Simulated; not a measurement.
Crystal: In2Pt (Damiaoite).

```
CELL_PARAMETERS angstrom
0.00000 3.18200 3.18200
3.18200 0.00000 3.18200
3.18200 3.18200 0.00000
ATOMIC_POSITIONS crystal
Pt 0.00000 0.00000 0.00000
In 0.75000 0.75000 0.75000
In 0.25000 0.25000 0.25000
```

Base run:

| Quantity | Value |
| --- | --- |
| Program | unnamed code |
| Functional | PBE |
| Potentials or basis | built-in PAW |
| Cutoff | 420 eV (not typed: the program's choice for these potentials) |
| k mesh | 7 × 7 × 7 |
| Occupations | gaussian, width 0.05 eV |
| Spin | no spin polarisation |

Its results: band gap on the k mesh none (metal or under the smearing width); pressure 5.6 GPa.

The run is repeated on the same cell with these changes: functional from PBE to PBEsol. What comes out?

Band gap on the k mesh none (metal or under the smearing width); pressure 0.5 GPa.

PBEsol binds more tightly than PBE, so the same cell stands under less pressure.

Caveats: the PAW data sets come from PBE, with cores solved anew for the run's functional, which leaves a small shift of forces and pressure (some runs).

Wall times with 3 atoms in the input: PBE single point, 0.91 s; PBEsol single point, 0.95 s. They ran on 2 threads of Arm Neoverse V2. This isn't a like-for-like benchmark. The hosts were shared with other jobs. The program was a development build.
